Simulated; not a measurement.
# TlBi2 (P6/mmm): further runs

The runs below take TlBi2 through single point, with PBE.

Everything below comes from runs of the program. Logs are shortened: lines on timing, memory, paths and dates and some standing lists are left out, and cuts for length are marked.

### 1 The structure

The structure is hexagonal, space group P6/mmm (No. 191). Conventional cell: a = 5.709 Å, b = 5.709 Å, c = 3.394 Å, α = 90.00°, β = 90.00°, γ = 120.00°. Around Bi (site symmetry -6m2) lie 5 Bi at 3.30 to 3.39 Å and 6 Tl at 3.71 Å. Around Tl (site symmetry 6/mmm) lie 2 Tl at 3.39 Å and 12 Bi at 3.71 Å.

The cell is a database's computed one.

### 2 Single point, PBE

input.yaml reads:

```yaml
crystal:
  lattice:
    - [5.7086645028, 0.0, 0.0]
    - [-2.8543322514, 4.9438484811, 0.0]
    - [0.0, 0.0, 3.39375558]
  atoms:
    - { symbol: Bi, position: [0.3333333333, 0.6666666667, 0.5] }
    - { symbol: Bi, position: [0.6666666667, 0.3333333333, 0.5] }
    - { symbol: Tl, position: [0.0, 0.0, 0.0] }
hamiltonian:
  xc: pbe
  pseudopotentials: { kind: paw }
kpoints:
  mp_grid: { grid: [6, 6, 8] }
scf:
  occupations: { method: gaussian, width: 0.015 }
output:
  forces: true
  stress: true
  eigenvalues: true
```

Potentials or basis: built-in PAW.

Command:

```bash
$ dft run input.yaml --threads 2 --pin off --max-ram 5632MiB --backend cpu --events-out ev --progress --plain --runs-dir out
```

Output:

```text
Warning: RAYON_NUM_THREADS=2 ignored (pool sized by the plan → 2); use --threads N
Engine: dft, x86_64-unknown-linux-gnu
Pseudopotentials: kind: paw
Pseudopotential: Bi, paw, valence charge 15, recommended cutoff 420 eV (normal), Bi.paw
Pseudopotential: Tl, paw, valence charge 13, recommended cutoff 420 eV (normal), Tl.paw
Functional definition: PBE
  parameter kappa = 0.804
  parameter beta = 0.06672455060314922
  exchange = pbe_x(kappa = kappa, mu = beta*pi^2/3)
  correlation = pbe_c(beta = beta)
Crystal: 3 atoms, lattice volume = 95.781 Å³
Basis set: ecut = 420 eV, 1883 PW (Γ), exchange–correlation on 80×80×48 points (8 copies of the dense FFT grid, shifted against one another)
Bands: 26, of which v1, the nominal top of the filled ones, is band 22 counted from 1 (21 counted from 0)
Symmetry: 24 space group operations
Space group: P6/mmm (ITA 191), of the structure as read, at distance tolerance 4.6e-5 Å
k-points: 35 of 288
Non-local potential: Bi, projectors of the file, l = 0: 2, l = 1: 2, l = 2: 2, l = 3: 2
Non-local potential: Tl, projectors of the file, l = 0: 2, l = 1: 2, l = 2: 2, l = 3: 1
PAW form: soft (Blöchl's): semilocal exchange-correlation on the pseudo side does not see the compensation charge
PAW one-centre angular grid: Bi, 590 points (default); XC on 64 Gauss nodes
PAW one-centre angular grid: Tl, 590 points (default); XC on 64 Gauss nodes
Initial density: superposition of atomic densities (neutral atoms: chi_scale 0, normalization atom), corrected by the library's trained network
Initial wavefunctions: pseudopotential atomic-orbital guess
Functional: x = pbe(κ = 0.804, μ = 0.2195149727645171), c = pbe(β = 0.06672455060314922)
SCF iter   1: F=—  HF=-36237.287591 eV  |F-HF|=—  |Δ(HF+E_count)|=         —  Δρ=1.31e-3  dr2=2.11e-3  ethr=1.77e-3  ⟨swp⟩=6.9  Hψ=4370  notcnv=0
preconditioner: auto → Resta (q_TF=auto, 2.387 Å⁻¹)  ε∞=3.0  [insulator: Δε(μ)=0.026 eV  Ē_g=17.402 eV  σ=0.015 eV  W_gap=0.57  n_scr=26 (ndim 8)  ℏωp=24.9 eV  f_vac=0.000  D(μ)=4.45/eV (n_scr^D=44)  ε∞_Penn≈3.0]
SCF iter   2: F=—  HF=-36237.285899 eV  |F-HF|=—  |Δ(HF+E_count)|=   1.69e-3  Δρ=6.37e-4  dr2=4.07e-4  ethr=4.91e-6  ⟨swp⟩=2.3  Hψ=2081  notcnv=0  defer=12
preconditioner: auto → Kerker (q_TF=auto, 2.387 Å⁻¹)  [metal: Δε(μ)=0.017 eV  Ē_g=17.400 eV  σ=0.015 eV  W_gap=0.45  n_scr=26 (ndim 8)  ℏωp=24.9 eV  f_vac=0.000  D(μ)=5.00/eV (n_scr^D=44)]
SCF iter   3: F=—  HF=-36237.285975 eV  |F-HF|=—  |Δ(HF+E_count)|=   7.57e-5  Δρ=2.49e-4  dr2=6.78e-5  ethr=9.47e-7  ⟨swp⟩=2.3  Hψ=1339  notcnv=0  defer=12
SCF iter   4: F=—  HF=-36237.286005 eV  |F-HF|=—  |Δ(HF+E_count)|=   3.05e-5  Δρ=7.61e-5  dr2=1.23e-5  ethr=1.58e-7  ⟨swp⟩=2.0  Hψ=1138  notcnv=0  defer=12
SCF iter   5: F=—  HF=-36237.286005 eV  |F-HF|=—  |Δ(HF+E_count)|=   1.82e-7  Δρ=2.18e-5  dr2=1.10e-6  ethr=2.86e-8  ⟨swp⟩=2.0  Hψ=1057  notcnv=0  defer=12
SCF iter   6: F=-36237.286005 eV  HF=-36237.286005 eV  |F-HF|=2.27e-8  |Δ(HF+E_count)|=   2.53e-7  Δρ=9.33e-6  dr2=6.28e-8  ethr=2.33e-10  ⟨swp⟩=5.3  Hψ=4256  notcnv=0
SCF 1 converged in 6 iterations: F = -36237.286005 eV  dr2 = 6.28e-8
SCF converged after 6 iterations
Free energy (F): -36237.286005 eV
Harris-Foulkes:  -36237.286005 eV  (|F-HF|=2.27e-8)
Internal energy: -36237.285385 eV  (E = F + TS)
E sigma→0 (E₀):  -36237.285695 eV
Entropy (-TS):   -0.000620 eV (-0.207 meV/atom)
Fermi energy:    10.711382 eV
--- Per-component energies (eV) ---
  E_band       = -187.752161
  E_kinetic    = 937.042125
  E_local      = -3809.163810  (includes V_loc(G=0)·N_el)
  E_nonlocal   = 1436.462311
  E_hartree    = 1260.972533
  E_xc         = -533.528924
  E_vxc        = -430.791249  (∫ρ·V_xc dr)
  E_paw        = -31489.369158  (= ΣΔE_a)
  E_vpaw       = -843.253992  (= ΣTr[D̂ρ^β])
  E_aug_tail   = -0.000831  (compensation charges beyond the density's cutoff)
  E_ewald      = -4039.699632
  E_smearing   = -0.000620  (= −TS)
  E_closure    = 0.000000  (closes the sum)
  Σ components = -36237.286005   (vs F -36237.286005, Δ=0.00e0)
--- Forces (eV/Å), atoms counted from 1 ---
  atom   1  Bi     0.00000000     0.00000000     0.00000000
  atom   2  Bi    -0.00000000    -0.00000000     0.00000000
  atom   3  Tl    -0.00000000    -0.00000000     0.00000000
  max |Σ_I F_I| component: 2.63e-31 eV/Å
--- Stress (GPa, compression-positive) ---
        0.638097       0.000000       0.000000
       -0.000000       0.638097       0.000000
        0.000000       0.000000       1.073323
  P = ⅓ Tr σ = 0.7832 GPa (7.832 kbar)
--- Band table (eV; the first three rows and the last of 35) ---
  k-point 0: bands = ["-12.4512", "-12.3743", "-12.3743", "-12.3522", "-12.2987", "-12.2987", "-12.2916", "-12.2916", "-12.2487", "-12.2487", "-2.2359", "-1.1718", "-0.9006", "-0.9006", "-0.7527", "-0.7527", "0.7027", "4.5721", "7.4375", "7.4375", "8.7340", "8.7340", "12.8022", "15.9203", "17.0933", "17.0933"]
  k-point 1: bands = ["-12.4244", "-12.3734", "-12.3734", "-12.3232", "-12.3084", "-12.3084", "-12.2908", "-12.2908", "-12.2568", "-12.2568", "-2.0644", "-1.0877", "-0.8928", "-0.8928", "-0.7895", "-0.7895", "0.8609", "4.6885", "7.6000", "7.6000", "8.9808", "8.9808", "11.1681", "14.2424", "16.9167", "16.9167"]
  k-point 2: bands = ["-12.3712", "-12.3712", "-12.3597", "-12.3319", "-12.3319", "-12.2890", "-12.2890", "-12.2763", "-12.2763", "-12.2530", "-1.5841", "-0.8834", "-0.8763", "-0.8763", "-0.8741", "-0.8741", "1.3038", "4.9400", "8.0429", "8.0429", "9.0119", "9.6977", "9.6977", "11.6658", "14.3004", "15.8532"]
  k-point 34: bands = ["-12.4280", "-12.3729", "-12.3522", "-12.3522", "-12.3351", "-12.3351", "-12.2971", "-12.2222", "-12.1839", "-12.1839", "-1.0717", "-1.0717", "-0.8511", "-0.8511", "-0.6240", "0.6838", "0.6838", "5.8191", "6.9401", "6.9582", "6.9582", "11.1118", "11.1118", "11.8748", "13.7931", "13.7931"]
```

It took 1.5 s on 2 threads of Intel Xeon Platinum 8488C (Sapphire Rapids), shared host; peak memory 0.46 GiB.

What came out:

```yaml
Free_energy: -36237.2860 eV
Pressure: 0.8 GPa
Band_gap_on_the_k_mesh: none (metal or under the smearing width)
```

Caveat: spin-orbit coupling is left out, which moves the levels of the heavy elements.

### 3 Single point, PBE

Edit input.yaml of step 2 so:

```diff
@@ -15,3 +15,3 @@
 scf:
-  occupations: { method: gaussian, width: 0.015 }
+  occupations: { method: gaussian, width: 0.016 }
 output:
```

Potentials or basis: built-in PAW.

Command:

```bash
$ dft run input.yaml --threads 2 --pin off --max-ram 5632MiB --backend cpu --events-out ev --progress --plain --runs-dir out
```

Output:

```text
Warning: RAYON_NUM_THREADS=2 ignored (pool sized by the plan → 2); use --threads N
[... 9 set-up lines as earlier in the session ...]
Crystal: 3 atoms, lattice volume = 95.781 Å³
[... 46 lines left out ...]
  atom   1  Bi     0.00000000     0.00000000     0.00000000
  atom   2  Bi    -0.00000000    -0.00000000     0.00000000
  atom   3  Tl     0.00000000    -0.00000000     0.00000000
  max |Σ_I F_I| component: 3.16e-31 eV/Å
--- Stress (GPa, compression-positive) ---
        0.641991      -0.000000       0.000000
        0.000000       0.641991       0.000000
        0.000000       0.000000       1.063987
  P = ⅓ Tr σ = 0.7827 GPa (7.827 kbar)
--- Band table (eV; the first three rows and the last of 35) ---
  k-point 0: bands = ["-12.4514", "-12.3743", "-12.3743", "-12.3524", "-12.2988", "-12.2988", "-12.2916", "-12.2916", "-12.2488", "-12.2488", "-2.2360", "-1.1716", "-0.9004", "-0.9004", "-0.7525", "-0.7525", "0.7025", "4.5722", "7.4375", "7.4375", "8.7341", "8.7341", "12.8021", "15.9201", "17.0933", "17.0933"]
  k-point 1: bands = ["-12.4246", "-12.3734", "-12.3734", "-12.3234", "-12.3086", "-12.3086", "-12.2908", "-12.2908", "-12.2570", "-12.2570", "-2.0645", "-1.0875", "-0.8926", "-0.8926", "-0.7894", "-0.7894", "0.8608", "4.6886", "7.6000", "7.6000", "8.9809", "8.9809", "11.1680", "14.2422", "16.9168", "16.9168"]
  k-point 2: bands = ["-12.3712", "-12.3712", "-12.3599", "-12.3321", "-12.3321", "-12.2890", "-12.2890", "-12.2764", "-12.2764", "-12.2532", "-1.5842", "-0.8832", "-0.8761", "-0.8761", "-0.8740", "-0.8740", "1.3037", "4.9401", "8.0429", "8.0429", "9.0118", "9.6977", "9.6977", "11.6655", "14.3005", "15.8532"]
  k-point 34: bands = ["-12.4280", "-12.3731", "-12.3522", "-12.3522", "-12.3352", "-12.3352", "-12.2973", "-12.2222", "-12.1841", "-12.1841", "-1.0715", "-1.0715", "-0.8509", "-0.8509", "-0.6238", "0.6838", "0.6838", "5.8192", "6.9402", "6.9580", "6.9580", "11.1118", "11.1118", "11.8750", "13.7931", "13.7931"]
```

Wall time 1.5 s (2 threads of Intel Xeon Platinum 8488C (Sapphire Rapids), shared host); peak memory 0.45 GiB.

Results:

```yaml
Free_energy: -36237.2860 eV
Pressure: 0.8 GPa
Band_gap_on_the_k_mesh: none (metal or under the smearing width)
```

Stress tensor (GPa, compression positive):
```
0.64 0.00 0.00
0.00 0.64 0.00
0.00 0.00 1.06
```

Caveat: spin-orbit coupling is left out, which moves the levels of the heavy elements.

### 4 Single point, PBE

Edit input.yaml of step 3 so:

```diff
@@ -15,3 +15,3 @@
 scf:
-  occupations: { method: gaussian, width: 0.016 }
+  occupations: { method: gaussian, width: 0.017 }
 output:
```

Potentials or basis: built-in PAW.

Command:

```bash
$ dft run input.yaml --threads 2 --pin off --max-ram 5632MiB --backend cpu --events-out ev --progress --plain --runs-dir out
```

Output:

```text
Warning: RAYON_NUM_THREADS=2 ignored (pool sized by the plan → 2); use --threads N
[... 9 set-up lines as earlier in the session ...]
Crystal: 3 atoms, lattice volume = 95.781 Å³
Basis set: ecut = 420 eV, 1883 PW (Γ), exchange–correlation on 80×80×48 points (8 copies of the dense FFT grid, shifted against one another)
Bands: 26, of which v1, the nominal top of the filled ones, is band 22 counted from 1 (21 counted from 0)
[... 2 set-up lines as earlier in the session ...]
k-points: 35 of 288
[... 8 set-up lines as earlier in the session ...]
SCF iter   1: F=—  HF=-36237.287660 eV  |F-HF|=—  |Δ(HF+E_count)|=         —  Δρ=1.31e-3  dr2=2.10e-3  ethr=1.77e-3  ⟨swp⟩=6.9  Hψ=4370  notcnv=0
preconditioner: auto → Resta (q_TF=auto, 2.387 Å⁻¹)  ε∞=3.0  [insulator: Δε(μ)=0.026 eV  Ē_g=17.402 eV  σ=0.017 eV  W_gap=0.56  n_scr=26 (ndim 8)  ℏωp=24.9 eV  f_vac=0.000  D(μ)=4.26/eV (n_scr^D=32)  ε∞_Penn≈3.0]
SCF iter   2: F=—  HF=-36237.285978 eV  |F-HF|=—  |Δ(HF+E_count)|=   1.68e-3  Δρ=6.29e-4  dr2=3.89e-4  ethr=4.87e-6  ⟨swp⟩=2.1  Hψ=2067  notcnv=0  defer=11
preconditioner: auto → Kerker (q_TF=auto, 2.387 Å⁻¹)  [metal: Δε(μ)=0.017 eV  Ē_g=17.400 eV  σ=0.017 eV  W_gap=0.42  n_scr=26 (ndim 8)  ℏωp=24.9 eV  f_vac=0.000  D(μ)=4.76/eV (n_scr^D=44)]
SCF iter   3: F=—  HF=-36237.286061 eV  |F-HF|=—  |Δ(HF+E_count)|=   8.25e-5  Δρ=2.53e-4  dr2=7.03e-5  ethr=9.04e-7  ⟨swp⟩=2.4  Hψ=1374  notcnv=0  defer=11
SCF iter   4: F=—  HF=-36237.286090 eV  |F-HF|=—  |Δ(HF+E_count)|=   2.95e-5  Δρ=7.51e-5  dr2=1.23e-5  ethr=1.63e-7  ⟨swp⟩=2.0  Hψ=1132  notcnv=0  defer=11
SCF iter   5: F=—  HF=-36237.286090 eV  |F-HF|=—  |Δ(HF+E_count)|=   3.33e-8  Δρ=2.14e-5  dr2=1.07e-6  ethr=2.87e-8  ⟨swp⟩=2.0  Hψ=1054  notcnv=0  defer=11
SCF iter   6: F=-36237.286090 eV  HF=-36237.286090 eV  |F-HF|=2.10e-8  |Δ(HF+E_count)|=   2.47e-7  Δρ=9.01e-6  dr2=5.92e-8  ethr=2.33e-10  ⟨swp⟩=5.4  Hψ=4234  notcnv=0
SCF 1 converged in 6 iterations: F = -36237.286090 eV  dr2 = 5.92e-8
SCF converged after 6 iterations
Free energy (F): -36237.286090 eV
Harris-Foulkes:  -36237.286090 eV  (|F-HF|=2.10e-8)
Internal energy: -36237.285346 eV  (E = F + TS)
E sigma→0 (E₀):  -36237.285718 eV
Entropy (-TS):   -0.000744 eV (-0.248 meV/atom)
Fermi energy:    10.710829 eV
--- Per-component energies (eV) ---
  E_band       = -187.753561
  E_kinetic    = 937.041712
  E_local      = -3809.162844  (includes V_loc(G=0)·N_el)
  E_nonlocal   = 1436.462667
  E_hartree    = 1260.971809
  E_xc         = -533.528249
  E_vxc        = -430.790466  (∫ρ·V_xc dr)
  E_paw        = -31489.369978  (= ΣΔE_a)
  E_vpaw       = -843.255165  (= ΣTr[D̂ρ^β])
  E_aug_tail   = -0.000831  (compensation charges beyond the density's cutoff)
  E_ewald      = -4039.699632
  E_smearing   = -0.000744  (= −TS)
  E_closure    = -0.000000  (closes the sum)
  Σ components = -36237.286090   (vs F -36237.286090, Δ=0.00e0)
--- Forces (eV/Å), atoms counted from 1 ---
  atom   1  Bi     0.00000000     0.00000000     0.00000000
  atom   2  Bi    -0.00000000    -0.00000000     0.00000000
  atom   3  Tl    -0.00000000    -0.00000000     0.00000000
  max |Σ_I F_I| component: 1.85e-17 eV/Å
--- Stress (GPa, compression-positive) ---
        0.645703       0.000000       0.000000
        0.000000       0.645703       0.000000
        0.000000       0.000000       1.055107
  P = ⅓ Tr σ = 0.7822 GPa (7.822 kbar)
--- Band table (eV; the first three rows and the last of 35) ---
  k-point 0: bands = ["-12.4516", "-12.3744", "-12.3744", "-12.3526", "-12.2990", "-12.2990", "-12.2916", "-12.2916", "-12.2490", "-12.2490", "-2.2361", "-1.1714", "-0.9002", "-0.9002", "-0.7523", "-0.7523", "0.7024", "4.5723", "7.4375", "7.4375", "8.7341", "8.7341", "12.8020", "15.9199", "17.0934", "17.0934"]
  k-point 1: bands = ["-12.4248", "-12.3734", "-12.3734", "-12.3236", "-12.3087", "-12.3087", "-12.2908", "-12.2908", "-12.2571", "-12.2571", "-2.0645", "-1.0873", "-0.8924", "-0.8924", "-0.7892", "-0.7892", "0.8607", "4.6887", "7.6000", "7.6000", "8.9809", "8.9809", "11.1679", "14.2420", "16.9168", "16.9168"]
  k-point 2: bands = ["-12.3713", "-12.3713", "-12.3601", "-12.3322", "-12.3322", "-12.2890", "-12.2890", "-12.2766", "-12.2766", "-12.2534", "-1.5842", "-0.8830", "-0.8759", "-0.8759", "-0.8738", "-0.8738", "1.3036", "4.9402", "8.0429", "8.0429", "9.0117", "9.6978", "9.6978", "11.6653", "14.3006", "15.8532"]
  k-point 34: bands = ["-12.4280", "-12.3732", "-12.3523", "-12.3523", "-12.3354", "-12.3354", "-12.2974", "-12.2223", "-12.1843", "-12.1843", "-1.0714", "-1.0714", "-0.8507", "-0.8507", "-0.6236", "0.6837", "0.6837", "5.8193", "6.9403", "6.9578", "6.9578", "11.1118", "11.1118", "11.8751", "13.7931", "13.7931"]
```

It took 1.5 s on 2 threads of Intel Xeon Platinum 8488C (Sapphire Rapids), shared host; peak memory 0.45 GiB.

What came out:

* Free energy: -36237.2861 eV
* Pressure: 0.8 GPa
* Band gap on the k mesh: none (metal or under the smearing width)

Levels at points of the mesh, in eV from the Fermi level:
```tsv
k point	band 20	band 21	band 22	band 23	band 24	band 25
(0.00, 0.00, 0.00)	-3.27	-1.98	-1.98	2.09	5.21	6.38
(0.00, 0.00, -0.50)	-1.87	-1.83	-1.83	-0.40	1.33	1.33
(0.00, -0.50, 0.00)	-0.64	-0.18	1.72	2.81	3.16	3.25
(0.00, -0.50, -0.50)	-2.72	-2.58	-2.35	1.18	2.16	2.17
```

Caveat: spin-orbit coupling is left out, which moves the levels of the heavy elements.

### 5 Overview

```csv
smearing,gap on the mesh (eV),pressure (GPa)
gaussian 0.015 eV,none,0.8
gaussian 0.016 eV,none,0.8
gaussian 0.017 eV,none,0.8
```

Alike in all rows: task single point; level PBE; potentials or basis built-in PAW; no spin polarisation; cell as given; k mesh 6 × 6 × 8; cutoff (eV) 420.

Every run on the cell as given and a fine mesh finds a metal.

Caveats: spin-orbit coupling is left out, which moves the levels of the heavy elements.

Absolute energies hang on the potentials; compare differences alone.
